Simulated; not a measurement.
**YHSe (P-6m2): zone-centre phonons and dielectric response**

Perturbation theory with PBEsol in a PAW code on the PBEsol cell, ground state and force constants on a 6×6×6 mesh. Calculated for a static, non-magnetic cell.

Space group P-6m2 (No. 187), hexagonal; a = 3.795 Å, c = 3.851 Å in the conventional setting, 16.01 Å³ an atom. Around Y lie 3 H at 2.19 Å and 6 Se at 2.92 Å; around H lie 3 Y at 2.19 Å and 6 Se at 2.92 Å; around Se lie 6 Y at 2.92 Å and 6 H at 2.92 Å.

Space group P-6m2 (No. 187). a = 3.795 Å, b = 3.795 Å, c = 3.851 Å, α = 90.00°, β = 90.00°, γ = 120.00°
```csv
atom,site,symmetry,x,y,z
Y,1a,-6m2,0.0000,0.0000,0.0000
H,1c,-6m2,0.3333,0.6667,0.0000
Se,1f,-6m2,0.6667,0.3333,0.5000
```

Optical modes without the longitudinal term:
```tsv
ω (cm⁻¹)	degeneracy	IR intensity, summed over the level ((D/Å)²/amu)
190	2	4.42
207	1	4.77
702	1	8.07
1106	2	86.89
```

All optical modes at Γ are real, from 190 to 1106 cm⁻¹ without the longitudinal term; this says nothing of other wave vectors. With the long-range field the highest mode reaches 1198 cm⁻¹. By the program's warning the force constants, and with them frequencies and ε⁰, aren't converged on this mesh. Of the real levels 4 are infrared active, the strongest at 1106 cm⁻¹.

The electronic dielectric tensor ε∞ is 9.16 along x and y, 9.06 along z. With the ions relaxed, ε⁰ is 13.4 along x and y, 14.7 along z. Born charges, averaged over directions: Y +3.11, H -1.11, Se -2.00 e.

For comparison, on the r2SCAN cell the mean ε∞ is 7.81 with r2SCAN (ground state on 6×6×6; least gap 2.07 eV), 8.76 with PBE (ground state on 6×6×6; least gap 1.56 eV).

Spin-orbit coupling is left out.

Timing: 8 timed runs behind this took 9.2 s to 3.1 min of wall time each (median 36 s), on 2 threads of Arm Neoverse N1. Of these: PBE band structure (3 atoms), 9.2 s; r2SCAN single point (3 atoms), 18 s; PBE relaxation (3 atoms), 19 s; PBEsol relaxation (3 atoms), 25 s; r2SCAN relaxation (3 atoms), 46 s; PBEsol phonon run, 1.9 min. Each time covers all that its run computed. The hosts were shared, so the times are rough. The program was a development build.
